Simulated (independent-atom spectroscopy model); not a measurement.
**CeBPd₃: X-ray fluorescence**

Material: CeBPd₃, density 10.5 g/cm³ (from a cell in the Crystallography Open Database). Calculated with the Sherman equation for a thick sample under monochromatic light: primary fluorescence only, ideal detector. Only a fixed set of main lines is modelled (Kα, Kβ; from Sc Lℓ, Lη, Lα, Lβ1-4,6,15, Lγ1-3; from Gd Mα and Mβ, which are rough), and Siegbahn partners within 80 eV are merged at their weighted mean. Lines under 1 keV or 0.3 % are left out.

Conditions: 22.163 keV photons, incidence 45°, take-off 45° from the surface.

| energy (keV) | assignment | relative intensity | depth (μm) |
| --- | --- | --- | --- |
| 2.503 | Pd Lℓ | 1.6 | 0.69 |
| 2.660 | Pd Lη | 0.53 | 0.80 |
| 2.838 | Pd Lα1,2 | 58.5 | 0.93 |
| 2.990 | Pd Lβ1 | 23.3 | 1.1 |
| 3.062 | Pd Lβ3,4 | 15.4 | 1.1 |
| 3.087 | Pd Lβ6 | 0.50 | 1.1 |
| 3.172 | Pd Lβ2,15 | 6.2 | 1.2 |
| 3.329 | Pd Lγ1 | 1.2 | 0.63 |
| 3.553 | Pd Lγ2,3 | 1.4 | 0.57 |
| 4.289 | Ce Lℓ | 2.9 | 0.81 |
| 4.730 | Ce Lη | 1.6 | 1.0 |
| 4.838 | Ce Lα1,2 | 100.0 | 1.1 |
| 5.263 | Ce Lβ1 | 74.0 | 1.3 |
| 5.276 | Ce Lβ4 | 18.4 | 1.4 |
| 5.363 | Ce Lβ3 | 29.1 | 1.4 |
| 5.434 | Ce Lβ6 | 1.2 | 1.5 |
| 5.613 | Ce Lβ2,15 | 23.5 | 1.6 |
| 6.054 | Ce Lγ1 | 13.8 | 1.5 |
| 6.335 | Ce Lγ2,3 | 12.1 | 1.5 |

The depth is the 1/e sampling depth of each line in this geometry.

Question: How do the shares of the listed intensity compare with the atomic fractions?

Answer: Ce: 71.8 % of the intensity, 20.0 % of the atoms; Pd: 28.2 % of the intensity, 60.0 % of the atoms. Excitation, fluorescence yield and absorption in the matrix differ from line to line. No peak is listed for B (not excited, outside the range or under the cut).
